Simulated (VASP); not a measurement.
# Ag2F (P-3m1) in VASP: further runs

One crystal, Ag2F, is run at these levels: PBE; tasks: single point, relaxation of cell and atoms.

Program: VASP 6.6.1. These are calculated values, not measurements. Logs are shortened: lines on timing, memory, paths and dates and some standing lists are left out, and cuts for length are marked.

## Step 1: The structure

The structure is trigonal, space group P-3m1 (No. 164). Conventional cell: a = 2.995 Å, b = 2.995 Å, c = 5.726 Å, α = 90.00°, β = 90.00°, γ = 120.00°. Ag (site symmetry 3m) is surrounded by 3 F at 2.46 Å and 3 Ag at 2.81 Å. F (site symmetry -3m) is surrounded by 6 Ag at 2.46 Å.

The cell comes from a database or a generator and needn't be the stable form of this composition.

## Step 2: Single point, PBE, collinear spin, typed start

The input, INCAR:

```
SYSTEM = Ag2F
PREC = Accurate ; ENCUT = 520
EDIFF = 1E-6 ; ISMEAR = 0
SIGMA = 0.1 ; LREAL = .FALSE.
LASPH = .TRUE. ; NELM = 150
ALGO = Fast ; ISIF = 2
LWAVE = .FALSE. ; LCHARG = .FALSE.
ISPIN = 2 ; MAGMOM = 1 1 0
LORBIT = 11 ; LMAXMIX = 4
GGA = PE ; NBANDS = 26
```

The input, KPOINTS:

```
regular mesh
0
G
  6 6 4
  0 0 0
```

The input, POSCAR:

```
Ag2F
1.0
    2.9951012100      0.0000000000      0.0000000000
   -1.4975506100      2.5938336800      0.0000000000
    0.0000000000      0.0000000000      5.7256422000
Ag F
2 1
Direct
    0.3333333400      0.6666666900      0.6934042600
    0.6666666900      0.3333333400      0.3065957400
    0.0000000000      0.0000000000      0.0000000000
```

Potentials or basis: VASP PAW PBE potentials, release 64 (Ag, F).

The run is started by

```sh
$ cat potpaw_PBE.64/Ag/POTCAR potpaw_PBE.64/F/POTCAR > POTCAR
$ mpirun -np 1 vasp_std > vasp.out
```

OUTCAR:

```text
SYSTEM = Ag2F
   PREC = Accurate
   ENCUT = 520
   EDIFF = 1E-6
   ISMEAR = 0
   LREAL = .FALSE.
   LASPH = .TRUE.
   NELM = 150
   ISIF = 2
   ISPIN = 2
   LORBIT = 11
   GGA = PE

 ion  position               nearest neighbor table
   1  0.333  0.667  0.693-   3 2.46   3 2.46   3 2.46   2 2.81   2 2.81   2 2.81
   2  0.667  0.333  0.307-   3 2.46   3 2.46   3 2.46   1 2.81   1 2.81   1 2.81
   3  0.000  0.000  0.000-   2 2.46   2 2.46   1 2.46   1 2.46   1 2.46   2 2.46

  LATTYP: Found a hexagonal cell.
 ALAT       =     2.9951012100
 C/A-ratio  =     1.9116690217

  Lattice vectors:

 A1 = (   2.9951012100,   0.0000000000,   0.0000000000)
 A2 = (  -1.4975506100,   2.5938336800,   0.0000000000)
 A3 = (   0.0000000000,   0.0000000000,   5.7256422000)

Analysis of symmetry for initial positions (statically):
=====================================================================
 Subroutine PRICEL returns:
 Original cell was already a primitive cell.

 Routine SETGRP: Setting up the symmetry group for a
 hexagonal supercell.

 Subroutine GETGRP returns: Found 12 space group operations
 (whereof 12 operations were pure point group operations)
 out of a pool of 24 trial point group operations.

The static configuration has the point symmetry D_3d.

Analysis of symmetry for dynamics (positions and initial velocities):
=====================================================================
 Subroutine PRICEL returns:
 Original cell was already a primitive cell.

 Routine SETGRP: Setting up the symmetry group for a
 hexagonal supercell.

 Subroutine GETGRP returns: Found 12 space group operations
 (whereof 12 operations were pure point group operations)
 out of a pool of 24 trial point group operations.

The dynamic configuration has the point symmetry D_3d.

Analysis of structural, dynamic, and magnetic symmetry:
=====================================================================
 Subroutine PRICEL returns:
 Original cell was already a primitive cell.

 Routine SETGRP: Setting up the symmetry group for a
 hexagonal supercell.

 Subroutine GETGRP returns: Found 12 space group operations
 (whereof 12 operations were pure point group operations)
 out of a pool of 24 trial point group operations.

The overall configuration has the point symmetry D_3d.

 Subroutine INISYM returns: Found 12 space group operations
 (whereof 12 operations are pure point group operations),
 and found     1 'primitive' translations

----------------------------------------------------------------------------------------

                                     Primitive cell

  volume of cell :      44.4813

  direct lattice vectors                    reciprocal lattice vectors
     2.995101210  0.000000000  0.000000000     0.333878534  0.192764866  0.000000000
    -1.497550610  2.593833680  0.000000000     0.000000000  0.385529731  0.000000000
     0.000000000  0.000000000  5.725642200     0.000000000  0.000000000  0.174652897

  length of vectors
     2.995101210  2.995101165  5.725642200     0.385529725  0.385529731  0.174652897

  position of ions in fractional coordinates (direct lattice)
     0.333333340  0.666666690  0.693404260
     0.666666690  0.333333340  0.306595740
     0.000000000  0.000000000  0.000000000

  ion indices of the primitive-cell ions
   primitive index   ion index
                 1           1
                 2           2
                 3           3

----------------------------------------------------------------------------------------

 KPOINTS: regular mesh

Automatic generation of k-mesh.
 Grid dimensions read from file:
 generate k-points for:    6    6    4

 Generating k-lattice:

  Cartesian coordinates                     Fractional coordinates (reciprocal lattice)
     0.055646422  0.032127478  0.000000000     0.166666667  0.000000000  0.000000000
     0.000000000  0.064254955  0.000000000     0.000000000  0.166666667  0.000000000
     0.000000000  0.000000000  0.043663224     0.000000000  0.000000000  0.250000000

  Length of vectors
     0.064254954  0.064254955  0.043663224

  Shift w.r.t. Gamma in fractional coordinates (k-lattice)
     0.000000000  0.000000000  0.000000000

 Subroutine IBZKPT returns following result:
 ===========================================

 Found     24 irreducible k-points:

 Following reciprocal coordinates:
            Coordinates               Weight
  0.000000  0.000000  0.000000      1.000000
  0.166667  0.000000  0.000000      6.000000
  0.333333  0.000000  0.000000      6.000000
  0.500000  0.000000  0.000000      3.000000
  0.166667  0.166667  0.000000      6.000000
  0.333333  0.166667  0.000000     12.000000
[... 16 lines left out ...]
  0.333333  0.166667  0.500000     12.000000
  0.333333  0.333333  0.500000      2.000000
   k-points           NKPTS =     24   k-points in BZ     NKDIM =     24   number of bands    NBANDS=     26
   number of dos      NEDOS =    301   number of ions     NIONS =      3
   total plane-waves  NPLWV =  27648
   dimension x,y,z NGX =    24 NGY =   24 NGZ =   48
   dimension x,y,z NGXF=    48 NGYF=   48 NGZF=   96
   ions per type =               2   1
   NGX,Y,Z   is equivalent  to a cutoff of  13.32, 13.32, 13.94 a.u.
   NGXF,Y,Z  is equivalent  to a cutoff of  26.64, 26.64, 27.87 a.u.
 SYSTEM =  Ag2F
   PREC   = accura    normal or accurate (medium, high low for compatibility)
   ISTART =      0    job   : 0-new  1-cont  2-samecut
   ICHARG =      2    charge: 1-file 2-atom 10-const
   ISPIN  =      2    spin polarized calculation?
   LNONCOLLINEAR =      F non collinear calculations
   LSORBIT =      F    spin-orbit coupling
   LASPH  =      T    aspherical Exc in radial PAW
   ENCUT  =  520.0 eV  38.22 Ry    6.18 a.u.   5.57  5.57 10.65*2*pi/ulx,y,z
   NELM   =    150;   NELMIN=  2; NELMDL= -5     # of ELM steps
   EDIFF  = 0.1E-05   stopping-criterion for ELM
   LREAL  =      F    real-space projection
   EDIFFG = 0.1E-04   stopping-criterion for IOM
   NSW    =      0    number of steps for IOM
   IBRION =     -1    ionic relax: 0-MD 1-quasi-New 2-CG
   NFREE  =      0    steps in history (QN), initial steepest desc. (CG)
   ISIF   =      2    stress and relaxation
   ISYM   =      2    0-nonsym 1-usesym 2-fastsym
   POTIM  = 0.5000    time-step for ionic-motion
   TEBEG  =    0.0;   TEEND  =   0.0 temperature during run
   PSTRESS=    0.0 pullay stress
   NELECT =      29.0000    total number of electrons
   NUPDOWN=      -1.0000    fix difference up-down
   EMIN   =  10.00;   EMAX   =-10.00  energy-range for DOS
   EFERMI =   0.00;   METHOD = LEGACY
   ISMEAR =     0;   SIGMA  =   0.10  broadening in eV -4-tet -1-fermi 0-gaus
   EFERMI_NEDOS =   21; number of points for ismear=-14 and -15
   IALGO  =     68    algorithm
   IMIX   =      4    mixing-type and parameters
     AMIX     =   0.40;   BMIX     =  1.00
     AMIX_MAG =   1.60;   BMIX_MAG =  1.00
  volume/ion in A,a.u.               =      14.83       100.06
  Fermi-wavevector in a.u.,A,eV,Ry     =   1.419542  2.682545 27.417090  2.015099
  Thomas-Fermi vector in A             =   2.540552
   LORBIT       =     11    0 simple, 1 ext, 2 COOP (PROOUT), +10 PAW based schemes
   GGA     = PE    functional components
   LHFCALC =     F    Hartree Fock is set to
   AEXX    =    0.0000 exact exchange contribution
   IVDW    =     0    specifies the selected vdW correction
   LEPSILON=     F    determine dielectric tensor
   LRPA    =     F    only Hartree local field effects (RPA)
 spin polarized calculation
 RMM-DIIS sequential band-by-band and
 Gauss-broadening in eV      SIGMA  =   0.10
  energy-cutoff  :      520.00
  volume of cell :       44.48
 maximum number of plane-waves:      1221
 NGX is ok and might be reduce to    24
   NGX = 11   NGY = 11   NGZ = 21

 number of electron      29.0000002 magnetization      -0.0019873

 number of electron      29.0000002 magnetization       0.0002591

 Free energy of the ion-electron system (eV)
  ---------------------------------------------------
  ext. energy  EPLUGINS =         0.00000000
  ---------------------------------------------------
  free energy    TOTEN  =        -9.38306627 eV

  energy without entropy =       -9.37932384  energy(sigma->0) =       -9.38119505

 E-fermi :   6.0775     XC(G=0): -11.5809

 val. band max:        6.0051392567   @ k =   0.3333   0.0000   0.2500
 cond. band min:       6.0797991124   @ k =   0.3333   0.0000   0.5000
 fundamental gap:      0.0746598557
 Fermi energy:         6.0774527755

 spin component 1

 k-point     1 :       0.0000    0.0000    0.0000
  band No.  band energies     occupation
      1     -16.7934      1.00000
      2      -0.2387      1.00000
      3       0.5243      1.00000
      4       1.7811      1.00000
      5       1.7811      1.00000
      6       1.8313      1.00000
[... 18 lines left out ...]
     25      26.0498      0.00000
     26      27.9293      0.00000

 k-point     2 :       0.1667    0.0000    0.0000
  band No.  band energies     occupation
      1     -16.7216      1.00000
      2       0.0139      1.00000
      3       0.7361      1.00000
      4       1.3337      1.00000
      5       1.6266      1.00000
      6       1.8205      1.00000
[... 18 lines left out ...]
     25      25.7871      0.00000
     26      25.7957      0.00000

 k-point     3 :       0.3333    0.0000    0.0000
  band No.  band energies     occupation
      1     -16.5747      1.00000
      2       0.0870      1.00000
      3       0.3379      1.00000
      4       1.0542      1.00000
      5       1.5225      1.00000
      6       1.6304      1.00000
[... 572 lines left out ...]
 k-point    23 :       0.3333    0.1667    0.5000
  band No.  band energies     occupation
      1     -16.5004      1.00000
      2       0.1230      1.00000
      3       0.3228      1.00000
      4       1.0416      1.00000
      5       1.4265      1.00000
      6       1.6480      1.00000
[... 18 lines left out ...]
     25      24.8704      0.00000
     26      28.0606      0.00000

 k-point    24 :       0.3333    0.3333    0.5000
  band No.  band energies     occupation
      1     -16.4631      1.00000
      2       0.2394      1.00000
      3       0.4888      1.00000
      4       0.4888      1.00000
      5       1.4648      1.00000
      6       1.9319      1.00000
[... 18 lines left out ...]
     25      24.5613      0.00000
     26      27.4825      0.00000
 Fermi energy:         6.0774527755

 spin component 2

 k-point     1 :       0.0000    0.0000    0.0000
  band No.  band energies     occupation
      1     -16.7934      1.00000
      2      -0.2386      1.00000
      3       0.5245      1.00000
      4       1.7811      1.00000
      5       1.7811      1.00000
      6       1.8314      1.00000
[... 18 lines left out ...]
     25      26.0500      0.00000
     26      27.8891      0.00000

 k-point     2 :       0.1667    0.0000    0.0000
  band No.  band energies     occupation
      1     -16.7215      1.00000
      2       0.0140      1.00000
      3       0.7362      1.00000
      4       1.3338      1.00000
      5       1.6266      1.00000
      6       1.8205      1.00000
[... 18 lines left out ...]
     25      25.7871      0.00000
     26      25.7958      0.00000

 k-point     3 :       0.3333    0.0000    0.0000
  band No.  band energies     occupation
      1     -16.5746      1.00000
      2       0.0871      1.00000
      3       0.3379      1.00000
      4       1.0542      1.00000
      5       1.5225      1.00000
      6       1.6304      1.00000
[... 572 lines left out ...]
 k-point    23 :       0.3333    0.1667    0.5000
  band No.  band energies     occupation
      1     -16.5003      1.00000
      2       0.1231      1.00000
      3       0.3228      1.00000
      4       1.0416      1.00000
      5       1.4265      1.00000
      6       1.6480      1.00000
[... 18 lines left out ...]
     25      24.8705      0.00000
     26      28.0955      0.00000

 k-point    24 :       0.3333    0.3333    0.5000
  band No.  band energies     occupation
      1     -16.4630      1.00000
      2       0.2395      1.00000
      3       0.4888      1.00000
      4       0.4888      1.00000
      5       1.4648      1.00000
      6       1.9319      1.00000
[... 18 lines left out ...]
     25      24.5614      0.00000
     26      27.4824      0.00000

------------------------ aborting loop because EDIFF is reached ----------------------------------------

  FORCE on cell =-STRESS in cart. coord.  units (eV):
  Direction    XX          YY          ZZ          XY          YZ          ZX
  --------------------------------------------------------------------------------------
  -------------------------------------------------------------------------------------
  Total        0.9109753      0.9109753      1.3495033     -0.0000000     -0.0000000      0.0000000
  in kB       32.8125025     32.8125011     48.6078823     -0.0000001     -0.0000000      0.0000000
  external PRESSURE =      38.0776286 kB  Pullay stress =       0.0000000 kB

 VOLUME and BASIS-vectors are now :
 -----------------------------------------------------------------------------
  energy-cutoff  :      520.00
  volume of cell :       44.48
      direct lattice vectors                 reciprocal lattice vectors
     2.995101210  0.000000000  0.000000000     0.333878534  0.192764866  0.000000000
    -1.497550610  2.593833680  0.000000000     0.000000000  0.385529731  0.000000000
     0.000000000  0.000000000  5.725642200     0.000000000  0.000000000  0.174652897

 POSITION                                       TOTAL-FORCE (eV/Angst)
 -----------------------------------------------------------------------------------
     -0.00000      1.72922      3.97018        -0.000000      0.000000     -0.104941
      1.49755      0.86461      1.75546         0.000000      0.000000      0.104941
      0.00000      0.00000      0.00000        -0.000000      0.000000      0.000000
 -----------------------------------------------------------------------------------
    total drift:                               -0.000012     -0.000021     -0.000000

  FREE ENERGIE OF THE ION-ELECTRON SYSTEM (eV)
  ---------------------------------------------------
  free  energy   TOTEN  =        -9.3830662661 eV

  energy  without entropy=       -9.3793238368  energy(sigma->0) =       -9.38119505

 total charge

# of ion       s       p       d       tot
------------------------------------------
    1        0.327   0.212   9.236   9.775
    2        0.327   0.212   9.236   9.775
    3        1.747   4.292   0.000   6.039
--------------------------------------------------
tot          2.400   4.717  18.472  25.589

 magnetization (x)

# of ion       s       p       d       tot
------------------------------------------
    1        0.000   0.000   0.000   0.000
    2        0.000   0.000   0.000   0.000
    3        0.000   0.000   0.000   0.000
--------------------------------------------------
tot          0.000   0.000   0.000   0.000
```

Run time: 24 s. Hardware: 1 thread of Intel Xeon 6975P-C (Granite Rapids), shared host; peak memory 0.2 GiB.

Results:

* Free energy: -9.3831 eV
* Pressure: 3.8 GPa
* Largest force: 0.105 eV/Å
* Band gap on the k mesh: none (metal or under the smearing width)
* Net moment: 0.00 μB per cell
* Valence electrons inside the program's atomic spheres: Ag 9.78; F 6.04

Forces in eV/Å, atoms in the order of the input:
```
Ag   0.000  0.000 -0.105
Ag   0.000  0.000  0.105
F    0.000  0.000  0.000
```

Levels at points of the mesh, in eV from the Fermi level:
Spin up:
```csv
k point,band 12,band 13,band 14,band 15,band 16,band 17,band 18,band 19
"(0.00, 0.00, 0.00)",-3.07,-3.07,-1.86,-1.86,3.57,3.82,15.75,16.24
"(0.50, 0.00, 0.00)",-2.38,-2.28,-1.81,1.70,2.95,6.62,7.41,10.34
"(0.00, 0.00, 0.50)",-2.56,-2.56,-2.48,-2.48,0.29,8.26,11.03,16.31
"(0.50, 0.00, 0.50)",-2.37,-1.86,-1.64,2.28,2.86,5.91,7.31,11.03
```
Spin down:
```csv
k point,band 11,band 12,band 13,band 14,band 15,band 16,band 17,band 18,band 19,band 20
"(0.00, 0.00, 0.00)",-3.44,-3.07,-3.07,-1.86,-1.86,3.57,3.82,15.75,16.24,16.72
"(0.50, 0.00, 0.00)",-2.48,-2.38,-2.28,-1.81,1.70,2.95,6.62,7.41,10.34,11.84
"(0.00, 0.00, 0.50)",-3.09,-2.56,-2.56,-2.48,-2.48,0.29,8.26,11.03,16.31,17.38
"(0.50, 0.00, 0.50)",-2.42,-2.37,-1.86,-1.64,2.28,2.86,5.91,7.31,11.03,11.86
```

Caveat: the k mesh is coarse (spacing up to 0.40 Å⁻¹), so the values aren't converged.

(Part 1 of 3 ends here.)
